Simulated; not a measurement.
As2Ru (Anduoite):

```
Ru As
1.0
     5.42790    0.00000    0.00000
     0.00000    6.18340    0.00000
     0.00000    0.00000    2.96850
Ru As
2 4
Direct
  0.50000 0.50000 0.50000
  0.00000 0.00000 0.00000
  0.33000 0.86660 0.50000
  0.67000 0.13340 0.50000
  0.83000 0.63340 0.00000
  0.17000 0.36660 0.00000
```

* Program: an electronic-structure code
* Task: single point
* Functional: PBE
* Potentials or basis: built-in PAW
* Cutoff: 420 eV (not typed: the program's choice for these potentials)
* k mesh: 5 × 5 × 9
* Occupations: fermi-dirac, width 0.05 eV
* Spin: no spin polarisation

On this cell: pressure 5.4 GPa; largest force 0.159 eV/Å; band gap on the k mesh 0.56 eV, indirect (least direct gap 0.87 eV).

The same run follows on a disturbed copy (atoms moved at random, drawn with an rms of 0.05 Å):

```
Ru As
1.0
     5.42790    0.00000    0.00000
     0.00000    6.18340    0.00000
     0.00000    0.00000    2.96850
Ru As
2 4
Direct
  0.49541 0.49637 0.50177
  0.00199 0.99986 0.02224
  0.33405 0.86867 0.47830
  0.66246 0.13846 0.49922
  0.83120 0.63627 0.00841
  0.17381 0.36355 0.99862
```

What changes?

The energy moves by +16.3 meV/atom; pressure 5.6 GPa; largest force 1.001 eV/Å; band gap on the k mesh 0.55 eV, indirect (least direct gap 0.87 eV).

Forces on the atoms (eV/Å):
```
Ru   0.554  0.742 -0.018
Ru  -0.480  0.245 -0.844
As  -0.289 -0.397  0.583
As   0.818 -0.361  0.134
As  -0.031 -0.240 -0.026
As  -0.572  0.011  0.171
```

Stress tensor (GPa, compression positive):
```
 5.84  0.85  0.51
 0.85  6.03 -0.41
 0.51 -0.41  4.97
```

Caveats: odd divisions of the mesh miss points on the zone boundary, where band edges often lie, so the gap on the mesh can be too wide.

A k mesh can miss the band edges.

Timing: of two timed runs behind this (PBE single point; inputs of 6 atoms), the shorter took 9.9 s of wall time and the longer 31 s, on 2 threads of Arm Neoverse V1. Launch command: `dft run input.yaml --threads 2 --pin off --max-ram 5120MiB --backend cpu --events-out ev --progress --plain --runs-dir out`. The hosts were shared, so the times are rough. The program was a development build.
